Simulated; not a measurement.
# Mn2Sb: the cost of one run

Program: an electronic-structure code. Level of theory: DFT, PAW plane waves, pbe. These are calculated values, not measurements.

2 further runs of the same task are left out: 2 for a known fault of the program.

**1. The system as given**

It takes space group P4/nmm (No. 129, tetragonal). The conventional cell has a = 4.078 Å, b = 4.078 Å, c = 6.557 Å, α = 90.00°, β = 90.00°, γ = 90.00°. Mn (site symmetry -4m2) is surrounded by 4 Sb at 2.74 Å and 8 Mn at 2.79 to 2.88 Å. Around Mn (site symmetry 4mm) lie 4 Mn at 2.79 Å and 5 Sb at 2.83 to 2.88 Å. Sb (site symmetry 4mm) is surrounded by 9 Mn at 2.74 to 2.88 Å.

Structure file:

```xyz
6
Lattice="4.0780 0.0000 0.0000 0.0000 4.0780 0.0000 0.0000 0.0000 6.5570" Properties=species:S:1:pos:R:3 pbc="T T T"
Mn    0.0000    0.0000    0.0000
Mn    2.0390    2.0390    0.0000
Mn    2.0390    0.0000    1.8996
Mn    0.0000    2.0390    4.6574
Sb    2.0390    0.0000    4.7256
Sb    0.0000    2.0390    1.8314
```

**2. A run**

input.yaml

```yaml
crystal:
  lattice:
    - [4.078, 0.0, 0.0]
    - [0.0, 4.078, 0.0]
    - [0.0, 0.0, 6.557]
  atoms:
    - { symbol: Mn, position: [0.0, 0.0, 0.0], spin: 4.5 }
    - { symbol: Mn, position: [0.5, 0.5, 0.0], spin: 4.5 }
    - { symbol: Mn, position: [0.5, 0.0, 0.2897], spin: 4.5 }
    - { symbol: Mn, position: [0.0, 0.5, 0.7103], spin: 4.5 }
    - { symbol: Sb, position: [0.5, 0.0, 0.7207] }
    - { symbol: Sb, position: [0.0, 0.5, 0.2793] }
  symmetry: { tolerance: 0.0003 }
hamiltonian:
  xc: pbe
  pseudopotentials: { kind: paw, paw: { folder: soft_1 } }
basis:
  ecutwfc: 420
magnetization:
  spin_polarized: true
scf:
  occupations: { method: fermi_dirac, width: 0.05 }
kpoints:
  mp_grid: { grid: [8, 8, 5], shift: [0, 0, 0] }
output:
  forces: true
  stress: true
  eigenvalues: true
```

On the command line:

```bash
dft run input.yaml --threads 2 --pin off --max-ram 5632MiB --backend cpu --events-out ev --progress --plain --runs-dir out
```

**Question.** How long does this run take on 2 threads of Intel Xeon Platinum 8488C (Sapphire Rapids), shared host, and how much memory does it need?

About 32 s, with a peak of 0.77 GiB.
